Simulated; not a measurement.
BaO: changes ranked by their effect on the pressure

```
CELL_PARAMETERS angstrom
0.00000 2.75000 2.75000
2.75000 0.00000 2.75000
2.75000 2.75000 0.00000
ATOMIC_POSITIONS crystal
Ba 0.00000 0.00000 0.00000
O 0.50000 0.50000 0.50000
```

Atom numbers follow the list: Ba1, O2.

The cell is COD entry 5910030, as deposited and not checked against the literature; nothing was relaxed. It differs from other determinations.

Method: DFT, PBE, all-electron LAPW, scalar-relativistic.

Numerical set-up: a Γ-centred 8×8×8 k mesh, Fermi–Dirac smearing of 0.02 eV, basis error target 0.5 meV/atom, no spin polarisation.

Spin–orbit coupling is off unless a change turns it on.

In this reference run the pressure is 3.0 GPa (positive in compression). Each change below is made alone, on the same k mesh, with fractional coordinates held unless an atom is moved; x, y and z are the Cartesian axes.

Order the changes by the shift of the pressure, most negative first.
A. volume scaled by 0.99
B. xy engineering shear strain of -3 %
C. volume scaled by 1.03
D. volume scaled by 0.97
E. atom 1 (Ba) moved by (0.1155, 0.1155, 0.1155) Å
F. volume scaled by 1.01

C (-2.3 GPa), F (-0.8 GPa), B (0.0 GPa), E (+0.5 GPa), A (+0.8 GPa), D (+2.7 GPa).

Timing: 7 timed runs behind this (inputs of 2 atoms) took 9.9 to 20 s of wall time each (median 11 s), on one thread of Intel Xeon Platinum 8375C (Ice Lake) or Intel Xeon Platinum 8488C (Sapphire Rapids), where recorded. Some hosts were shared with other jobs. The program was a development build.
